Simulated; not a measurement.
## KYO2: stationary points along a deformation path

Method: DFT LDA, scalar-relativistic, plane waves, PAW. Settings: plane waves to 420 eV, k-mesh 9×9×9 (Γ-centred), Gaussian smearing 0.05 eV. No spin polarisation. Energies are free energies at this smearing, counted from the undisturbed cell; pressure is positive in compression.

Zero of the scan (as given, not relaxed at this level; it stands at -5.4 GPa, and it needn't be the usual structure):

```
K Y O
1.0
     1.72825    0.99780    6.19410
    -1.72825    0.99780    6.19410
     0.00000   -1.99561    6.19410
K Y O
1 1 2
Cartesian
  0.0000 0.0000 0.0000
  0.0000 0.0000 9.2911
  0.0000 0.0000 4.2503
  0.0000 0.0000 14.3320
```

At fixed volume and fractional coordinates, lengths along (0.000, 0.000, 1.000) are scaled against those across it; ρ is that ratio over its starting value. V = 16.022 Å³/atom. Δσ is the stress along the axis less the mean stress across it (compression positive).

```csv
ρ,ΔE (meV/atom),Δσ (GPa),space group
0.800,184.8,21.64,R-3m
0.850,104.9,17.64,R-3m
0.920,30.1,10.32,R-3m
0.960,7.6,5.42,R-3m
1.000,0.0,0.12,R-3m
1.050,10.8,-6.92,R-3m
1.100,43.6,-14.29,R-3m
1.200,170.1,-29.64,R-3m
```

Task: How does the stress give the slope of the energy, and where is the energy stationary?

Result: Along the path d ln(length) is 2/3 d ln ρ on the axis and −1/3 d ln ρ across it, so dE/d ln ρ = −(2/3) V Δσ: the energy falls with ρ where Δσ is positive. Δσ vanishes or changes sign between ρ = 1.000 and 1.050, a minimum (near 1.00 by linear interpolation). Pairs of stationary points between two samples would go unseen, and could change a minimum read from distant neighbours into a maximum.

Task: Integrate that slope from ρ = 1 to 0.850 by the trapezoid rule.

Result: With V/N in Å³ and 1 eV/Å³ = 160.2 GPa the slopes at ρ = 1.000, 0.960, 0.920, 0.850 are -8, -361, -688, -1176 meV/atom per unit of ln ρ. The steps add 7.5 + 22.3 + 73.8 = 103.6 meV/atom, against 104.9 from the energies; the trapezoid rule misses the curvature of the slope within each step.

Forces appear on the atoms along this scan, and letting them relax would lower the energy and soften the response.

Timing: 8 of the runs behind this (LDA single point; inputs of 4 atoms) needed 4.9 to 6.4 s of wall time each (median 5.2 s), on one thread (processor not recorded). The program was a development build.
